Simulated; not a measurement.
Runs of the program on TiTe2. Symmetry: P-3m1, No. 164, trigonal system. The conventional cell has a = 3.777 Å, b = 3.777 Å, c = 6.498 Å, α = 90.00°, β = 90.00°, γ = 120.00°. Te (site symmetry 3m) has 3 Ti at 2.77 Å as nearest neighbours. Ti (site symmetry -3m) is surrounded by 6 Te at 2.77 Å.

```tsv
level	gap on the mesh (eV)	pressure (GPa)	relaxed volume (Å³/atom)
PBEsol	-	0.0	25.41
RPBE	none	0.0	38.59
LDA	-	0.0	(a)
revPBE	none	0.0	41.34
```

Alike in all rows: task relaxation of cell and atoms; potentials or basis all-electron LAPW, scalar-relativistic; no spin polarisation; cell relaxed; k mesh 8 × 8 × 4; smearing fermi-dirac 0.05 eV; basis error allowed 0.002 eV/atom.

Task: Estimate the missing entries.

Result: (a) 24.60.

Caveats: the volume moved by over 15 % (some runs); this functional lacks dispersion, which binds the layers, so the pressure and a relaxed spacing across them are unreliable, and here the layers came unbound (some runs); this functional lacks dispersion, which binds the layers, so the pressure and a relaxed spacing across them are unreliable (some runs).

A k mesh can miss the band edges, and the runs leave out spin-orbit coupling on Te.

A gap of «none» marks a metal or a gap under the smearing width.

Runs at the PBE level aren't shown here.

Wall times with 3 atoms in the input: PBEsol cell relaxation, 37 s; LDA cell relaxation, 40 s; RPBE cell relaxation, 2.4 min; revPBE cell relaxation, 2.5 min. They ran on 2 threads of Arm Neoverse V2. The times give a sense of scale, and aren't a controlled comparison. The hosts were shared, so the times are rough. The program was a development build.
